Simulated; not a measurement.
## Bands of CdS

```xyz
4
Lattice="4.1688 0.0000 0.0000 -2.0844 3.6103 0.0000 0.0000 0.0000 6.7796" Properties=species:S:1:pos:R:3 pbc="T T T"
Cd    2.0844    1.2034    3.3913
Cd    0.0000    2.4069    0.0015
S     2.0844    1.2034    5.9442
S     0.0000    2.4069    2.5544
```

Atoms are numbered in the order listed.

Conventional cell: a = 4.169 Å, b = 4.169 Å, c = 6.780 Å, α = 90.00°, β = 90.00°, γ = 120.00°. Around Cd (atom 1) lie 4 S at 2.55 Å. S (atom 3) has 4 Cd at 2.55 Å as nearest neighbours.

The cell is the one relaxed in the Materials Project (mp-672), not relaxed further here; entries there can be hypothetical.

Theory: DFT, r2SCAN, all-electron LAPW, scalar-relativistic.

The runs use a Γ-centred 8×8×5 k mesh, Fermi–Dirac smearing of 0.02 eV, basis error target 1 meV/atom, no spin polarisation.

Points in fractions of the reciprocal vectors of this cell: Γ (0, 0, 0), M (0.5, 0, 0), K (0.333, 0.333, 0), A (0, 0, 0.5), L (0.5, 0, 0.5), H (0.333, 0.333, 0.5). The path joins them by straight lines in the order Γ–M–K–Γ–A–L–H–A–L; legs that retrace an earlier one aren't tabulated. Energies are in eV from the top of the valence band.

Is there a gap, and where are the band edges?

1.63 eV, direct at Γ.

List the levels between -20 and 6.5 eV at the symmetry points.


Γ: -12.69, -12.28, -7.88, -7.87 (×2), -7.79 (×2), -7.46 (×2), -7.38 (×2), -7.05, -4.26, -0.73 (×2), -0.04, 0.00 (×2), 1.63, 3.23
M: -12.29, -12.16, -7.78, -7.76, -7.58, -7.57, -7.57, -7.50, -7.40, -7.34, -7.09, -6.95, -4.02, -3.42, -2.57, -1.83, -1.25, -0.73, 4.14, 4.27, 5.43
K: -12.20 (×2), -7.80, -7.64 (×2), -7.57, -7.47 (×2), -7.45, -7.39, -6.91 (×2), -3.57 (×2), -3.03, -1.80 (×2), -1.60, 4.97, 5.53 (×2)
A: -12.48 (×2), -7.84 (×4), -7.64 (×2), -7.42 (×4), -2.39 (×2), -0.38 (×4), 3.26 (×2)
L: -12.22 (×2), -7.74 (×2), -7.67 (×2), -7.49 (×2), -7.38 (×2), -7.03 (×2), -4.03 (×2), -1.31 (×2), -1.29 (×2), 3.88 (×2), 5.80 (×2)
H: -12.19 (×2), -7.69 (×2), -7.67 (×2), -7.46 (×2), -7.45 (×2), -6.90 (×2), -3.90 (×2), -2.37 (×2), -1.09 (×2), 4.84 (×2), 6.41 (×2)

Kohn–Sham gaps of semilocal functionals usually fall short of measured ones.

Cost: the run behind this (4 atoms in its input) took 71 s on one thread (processor not recorded). Command: `dft run input.yaml --threads 1 --pin off --max-ram 3072MiB --backend cpu --events-out ev --progress --plain --runs-dir out`. The program was a development build.
